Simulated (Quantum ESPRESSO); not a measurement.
# ZrB (P1) in Quantum ESPRESSO: convergence with density cutoff

Aim: find how far density cutoff must go before the results for ZrB settle, at PBEsol. This setting moves, with any that are tied to it; all else stays.

Program: Quantum ESPRESSO 7.5. These are calculated values, not measurements. Logs are shortened: lines on timing, memory, paths and dates and some standing lists are left out, and cuts for length are marked.

## 1. The cell of the first run

The typed cell holds 2 atoms: a = 3.288 Å, b = 3.288 Å, c = 3.288 Å, α = 60.00°, β = 60.00°, γ = 60.00°.

The cell isn't the ideal one: atoms moved at random, drawn with an rms of 0.02 Å.

## 2. With density cutoff 180 Ry

The input, pw.in:

```
&CONTROL
  calculation = 'scf'
  prefix = 'pwscf'
  outdir = './tmp'
  pseudo_dir = './pseudo'
  tprnfor = .true.
  tstress = .true.
  disk_io = 'nowf'
/
&SYSTEM
  ibrav = 0
  nat = 2
  ntyp = 2
  ecutwfc = 45
  ecutrho = 180
  nbnd = 13
  occupations = 'smearing'
  smearing = 'gaussian'
  degauss = 0.00367493
/
&ELECTRONS
  conv_thr = 4d-10
  electron_maxstep = 120
  mixing_beta = 0.5
/
ATOMIC_SPECIES
Zr    91.2240 zr_pbesol_v1.uspp.F.UPF
B     10.8100 b_pbesol_v1.4.uspp.F.UPF
CELL_PARAMETERS angstrom
   0.0000000000    2.3250000000    2.3250000000
   2.3250000000    0.0000000000    2.3250000000
   2.3250000000    2.3250000000    0.0000000000
ATOMIC_POSITIONS crystal
Zr    -0.0050220000    0.0044570000   -0.0059990000
B      0.5025700000    0.4970830000    0.5037590000
K_POINTS automatic
10 10 10 0 0 0
```

Potentials or basis: GBRV 1.5 PBEsol.

On the command line:

```bash
OMP_NUM_THREADS=1 pw.x -in pw.in > pw.out
```

Wall time 83 s (1 thread of Arm Neoverse V1, shared host); peak memory 0.13 GiB.

Results:

```yaml
Free_energy: -1435.7436 eV
Pressure: 29.1 GPa
Largest_force: 0.388 eV/Å
Band_gap_on_the_k_mesh: none (metal or under the smearing width)
```

## 3. With density cutoff 225 Ry

pw.in, as its differences from that of step 2:

```diff
@@ -14,3 +14,3 @@
   ecutwfc = 45
-  ecutrho = 180
+  ecutrho = 225
   nbnd = 13
```

Potentials or basis: GBRV 1.5 PBEsol.

On the command line:

```bash
OMP_NUM_THREADS=1 pw.x -in pw.in > pw.out
```

Wall time 83 s (1 thread of Arm Neoverse V1, shared host); peak memory 0.14 GiB.

Results:

```
Free energy            : -1435.7435 eV
Pressure               : 29.1 GPa
Largest force          : 0.388 eV/Å
Band gap on the k mesh : none (metal or under the smearing width)
```

## 4. With density cutoff 270 Ry

pw.in, as its differences from that of step 3:

```diff
@@ -14,3 +14,3 @@
   ecutwfc = 45
-  ecutrho = 225
+  ecutrho = 270
   nbnd = 13
```

On the command line:

```bash
OMP_NUM_THREADS=1 pw.x -in pw.in > pw.out
```

It took 86 s on 1 thread of Arm Neoverse V1, shared host; peak memory 0.16 GiB.

Results:

| Property | Result |
| --- | --- |
| Free energy | -1435.7436 eV |
| Pressure | 29.1 GPa |
| Largest force | 0.388 eV/Å |
| Band gap on the k mesh | none (metal or under the smearing width) |

## 5. With density cutoff 315 Ry

pw.in, as its differences from that of step 4:

```diff
@@ -14,3 +14,3 @@
   ecutwfc = 45
-  ecutrho = 270
+  ecutrho = 315
   nbnd = 13
```

On the command line:

```bash
OMP_NUM_THREADS=1 pw.x -in pw.in > pw.out
```

Wall time 85 s (1 thread of Arm Neoverse V1, shared host); peak memory 0.17 GiB.

What came out:

```yaml
Free_energy: -1435.7437 eV
Pressure: 29.1 GPa
Largest_force: 0.388 eV/Å
Band_gap_on_the_k_mesh: none (metal or under the smearing width)
```

## 6. With density cutoff 360 Ry

pw.in, as its differences from that of step 5:

```diff
@@ -14,3 +14,3 @@
   ecutwfc = 45
-  ecutrho = 315
+  ecutrho = 360
   nbnd = 13
```

Potentials or basis: GBRV 1.5 PBEsol.

On the command line:

```bash
OMP_NUM_THREADS=1 pw.x -in pw.in > pw.out
```

Wall time 86 s (1 thread of Arm Neoverse V1, shared host); peak memory 0.19 GiB.

Results (log left out):

```
Free energy            : -1435.7436 eV
Pressure               : 29.1 GPa
Largest force          : 0.388 eV/Å
Band gap on the k mesh : none (metal or under the smearing width)
```

## 7. With density cutoff 450 Ry

pw.in, as its differences from that of step 6:

```diff
@@ -14,3 +14,3 @@
   ecutwfc = 45
-  ecutrho = 360
+  ecutrho = 450
   nbnd = 13
```

On the command line:

```bash
OMP_NUM_THREADS=1 pw.x -in pw.in > pw.out
```

Run time: 87 s. Hardware: 1 thread of Arm Neoverse V1, shared host; peak memory 0.22 GiB.

It converged, with:

| Property | Result |
| --- | --- |
| Free energy | -1435.7436 eV |
| Pressure | 29.1 GPa |
| Largest force | 0.388 eV/Å |
| Band gap on the k mesh | none (metal or under the smearing width) |

## 8. With density cutoff 540 Ry

pw.in, as its differences from that of step 7:

```diff
@@ -14,3 +14,3 @@
   ecutwfc = 45
-  ecutrho = 450
+  ecutrho = 540
   nbnd = 13
```

On the command line:

```bash
OMP_NUM_THREADS=1 pw.x -in pw.in > pw.out
```

Wall time 89 s (1 thread of Arm Neoverse V1, shared host); peak memory 0.25 GiB.

It converged, with:

```yaml
Free_energy: -1435.7436 eV
Pressure: 29.1 GPa
Largest_force: 0.388 eV/Å
Band_gap_on_the_k_mesh: none (metal or under the smearing width)
```

## 9. With density cutoff 720 Ry

pw.in, as its differences from that of step 8:

```diff
@@ -14,3 +14,3 @@
   ecutwfc = 45
-  ecutrho = 540
+  ecutrho = 720
   nbnd = 13
```

Potentials or basis: GBRV 1.5 PBEsol.

On the command line:

```bash
OMP_NUM_THREADS=1 pw.x -in pw.in > pw.out
```

pw.out:

```text
This program is part of the open-source Quantum ESPRESSO suite
     for quantum simulation of materials; please cite
[... 6 lines left out ...]
     --------------------
     sticks:   dense  smooth     PW     G-vecs:    dense   smooth      PW
     Sum        1915     475    151                55369     6879    1243

     Using Slab Decomposition

     bravais-lattice index     =            0
     lattice parameter (alat)  =       6.2135  a.u.
     unit-cell volume          =     169.6272 (a.u.)^3
     number of atoms/cell      =            2
     number of atomic types    =            2
     number of electrons       =        15.00
     number of Kohn-Sham states=           13
     kinetic-energy cutoff     =      45.0000  Ry
     charge density cutoff     =     720.0000  Ry
     scf convergence threshold =      4.0E-10
     mixing beta               =       0.5000
     number of iterations used =            8  plain     mixing
     Exchange-correlation= SLA  PW   PSX  PSC
                           (   1   4  10   8   0   0   0)

     celldm(1)=   6.213507  celldm(2)=   0.000000  celldm(3)=   0.000000
     celldm(4)=   0.000000  celldm(5)=   0.000000  celldm(6)=   0.000000

     crystal axes: (cart. coord. in units of alat)
               a(1) = (   0.000000   0.707107   0.707107 )
               a(2) = (   0.707107   0.000000   0.707107 )
               a(3) = (   0.707107   0.707107   0.000000 )

     reciprocal axes: (cart. coord. in units 2 pi/alat)
               b(1) = ( -0.707107  0.707107  0.707107 )
               b(2) = (  0.707107 -0.707107  0.707107 )
               b(3) = (  0.707107  0.707107 -0.707107 )

     PseudoPot. # 1 for Zr read from file:
     zr_pbesol_v1.uspp.F.UPF
     Pseudo is Ultrasoft + core correction, Zval = 12.0
     Generated by new atomic code, or converted to UPF format
     Using radial grid of  887 points,  6 beta functions with:
                l(1) =   0
                l(2) =   0
                l(3) =   1
                l(4) =   1
                l(5) =   2
                l(6) =   2
     Q(r) pseudized with  6 coefficients,  rinner =    1.200   1.200   1.200
                                                       1.200   1.200

     PseudoPot. # 2 for B  read from file:
     b_pbesol_v1.4.uspp.F.UPF
     Pseudo is Ultrasoft + core correction, Zval =  3.0
     Generated by new atomic code, or converted to UPF format
     Using radial grid of  781 points,  4 beta functions with:
                l(1) =   0
                l(2) =   0
                l(3) =   1
                l(4) =   1
     Q(r) pseudized with  8 coefficients,  rinner =    1.100   1.100   1.100

     atomic species   valence    mass     pseudopotential
     Zr               12.00    91.22400     Zr( 1.00)
     B                 3.00    10.81000     B ( 1.00)

     No symmetry found

   Cartesian axes

     site n.     atom                  positions (alat units)
         1        Zr     tau(   1) = (  -0.0010904  -0.0077930  -0.0003995  )
         2        B      tau(   2) = (   0.7077022   0.7115821   0.7068614  )

     number of k points=   504  Gaussian smearing, width (Ry)=  0.0037

     Number of k-points >= 100: set verbosity='high' to print them.

     Dense  grid:    55369 G-vectors     FFT dimensions: (  54,  54,  54)

     Smooth grid:     6879 G-vectors     FFT dimensions: (  27,  27,  27)

     Initial potential from superposition of free atoms

     starting charge      14.9977, renormalised to      15.0000

     negative rho (up, down):  5.990E-02 0.000E+00
     Starting wfcs are   17 randomized atomic wfcs

     Self-consistent Calculation

     iteration #  1     ecut=    45.00 Ry     beta= 0.50
     Davidson diagonalization with overlap
     ethr =  1.00E-02,  avg # of iterations =  3.0

     negative rho (up, down):  6.121E-02 0.000E+00

     total energy              =    -105.47115694 Ry
     estimated scf accuracy    <       0.18106161 Ry

     iteration #  2     ecut=    45.00 Ry     beta= 0.50
     Davidson diagonalization with overlap
     ethr =  1.21E-03,  avg # of iterations =  2.0

     negative rho (up, down):  6.181E-02 0.000E+00

     total energy              =    -105.52293728 Ry
     estimated scf accuracy    <       0.01368608 Ry

     iteration #  3     ecut=    45.00 Ry     beta= 0.50
     Davidson diagonalization with overlap
     ethr =  9.12E-05,  avg # of iterations =  2.5

     negative rho (up, down):  6.243E-02 0.000E+00

     total energy              =    -105.52515118 Ry
     estimated scf accuracy    <       0.00038118 Ry

     iteration #  4     ecut=    45.00 Ry     beta= 0.50
     Davidson diagonalization with overlap
     ethr =  2.54E-06,  avg # of iterations =  3.1

     negative rho (up, down):  6.248E-02 0.000E+00

     total energy              =    -105.52520225 Ry
     estimated scf accuracy    <       0.00005715 Ry

     iteration #  5     ecut=    45.00 Ry     beta= 0.50
     Davidson diagonalization with overlap
     ethr =  3.81E-07,  avg # of iterations =  1.6

     negative rho (up, down):  6.246E-02 0.000E+00

     total energy              =    -105.52521007 Ry
     estimated scf accuracy    <       0.00000118 Ry

     iteration #  6     ecut=    45.00 Ry     beta= 0.50
     Davidson diagonalization with overlap
     ethr =  7.84E-09,  avg # of iterations =  2.6

     negative rho (up, down):  6.246E-02 0.000E+00

     total energy              =    -105.52521061 Ry
     estimated scf accuracy    <       0.00000002 Ry

     iteration #  7     ecut=    45.00 Ry     beta= 0.50
     Davidson diagonalization with overlap
     ethr =  1.20E-10,  avg # of iterations =  3.6

     negative rho (up, down):  6.245E-02 0.000E+00

     total energy              =    -105.52521062 Ry
     estimated scf accuracy    <          2.6E-09 Ry

     iteration #  8     ecut=    45.00 Ry     beta= 0.50
     Davidson diagonalization with overlap
     ethr =  1.72E-11,  avg # of iterations =  1.5

     negative rho (up, down):  6.245E-02 0.000E+00

     End of self-consistent calculation

     Number of k-points >= 100: set verbosity='high' to print the bands.

     the Fermi energy is    14.5789 ev

!    total energy              =    -105.52521062 Ry
     estimated scf accuracy    <          3.6E-12 Ry
     smearing contrib. (-TS)   =      -0.00008644 Ry
     internal energy E=F+TS    =    -105.52512418 Ry

     The total energy is F=E-TS. E is the sum of the following terms:
     one-electron contribution =      -8.33716923 Ry
     hartree contribution      =      12.38143746 Ry
     xc contribution           =     -20.81574888 Ry
     ewald contribution        =     -88.75364353 Ry

     convergence has been achieved in   8 iterations

     negative rho (up, down):  6.245E-02 0.000E+00

     Forces acting on atoms (cartesian axes, Ry/au):

     atom    1 type  1   force =     0.00204178    0.01493241    0.00018668
     atom    2 type  2   force =    -0.00204178   -0.01493241   -0.00018668

     Total force =     0.021316     Total SCF correction =     0.000001

     Computing stress (Cartesian axis) and pressure

     negative rho (up, down):  6.245E-02 0.000E+00
          total   stress  (Ry/bohr**3)                   (kbar)     P=      290.95
   0.00196833  -0.00000157  -0.00000002          289.55       -0.23       -0.00
  -0.00000157   0.00199750  -0.00000014           -0.23      293.84       -0.02
  -0.00000002  -0.00000014   0.00196775           -0.00       -0.02      289.47

=------------------------------------------------------------------------------=
   JOB DONE.
=------------------------------------------------------------------------------=
```

It took 90 s on 1 thread of Arm Neoverse V1, shared host; peak memory 0.32 GiB.

Results:

```
Free energy            : -1435.7436 eV
Pressure               : 29.1 GPa
Largest force          : 0.388 eV/Å
Band gap on the k mesh : none (metal or under the smearing width)
```

## 10. The series at a glance

```csv
density cutoff,"energy less the tightest run, at zero smearing (meV/atom)",SCF cycles,CPU time (s),peak memory (GiB)
180 Ry,0.04,8,83,0.13
225 Ry,0.05,8,83,0.14
270 Ry,0.01,8,86,0.16
315 Ry,-0.01,8,85,0.17
360 Ry,-0.01,8,86,0.19
450 Ry,0.00,8,87,0.22
540 Ry,0.00,8,89,0.25
720 Ry,0.00,8,90,0.32
```

Against the tightest run, the energy stays within 1 meV/atom from 180 Ry on. The tightest run that finished is the yardstick and may itself not be fully converged.
